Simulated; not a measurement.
Crystal: MgSe.

```
Se Mg
1.0
     4.22147    0.00000    0.00000
    -2.11073    3.65590    0.00000
     0.00000    0.00000    6.81672
Se Mg
2 2
Direct
  0.33333 0.66667 0.37669
  0.66667 0.33333 0.87669
  0.33333 0.66667 0.99831
  0.66667 0.33333 0.49831
```

The cell comes from a database or a generator and needn't be the stable form of this composition.

Base run:

```yaml
Program: an electronic-structure code
Functional: LDA
Potentials_or_basis: built-in PAW
Cutoff: "420 eV (not typed: the program's choice for these potentials)"
k_mesh: 7 × 7 × 4
Occupations: fermi-dirac, width 0.05 eV
Spin: no spin polarisation
```

Its results: band gap on the k mesh 2.39 eV, direct; pressure -1.8 GPa; largest force 0.008 eV/Å.

Task: After a change of settings the same cell gave: band gap on the k mesh 2.67 eV, direct; pressure 1.1 GPa; largest force 0.011 eV/Å. Which change was it?
A. functional from LDA to r2SCAN; cutoff from 420 eV (not typed: the program's choice for these potentials) to 500 eV (not typed: the program's choice for these potentials)
B. functional from LDA to PBE
C. functional from LDA to PBEsol

Result: B.

PBE binds less tightly than LDA, so the same cell stands under more pressure.

Caveats: the PAW data sets come from PBE, with cores solved anew for the run's functional, which leaves a small shift of forces and pressure (some runs).

Wall times with 4 atoms in the input: PBEsol band structure, 17 s; PBE band structure, 18 s; LDA band structure, 25 s; r2SCAN band structure, 51 s. They ran on one thread of Intel Xeon at 2.3 GHz. The times give a sense of scale, and aren't a controlled comparison. The hosts were shared with other jobs. The program was a development build.
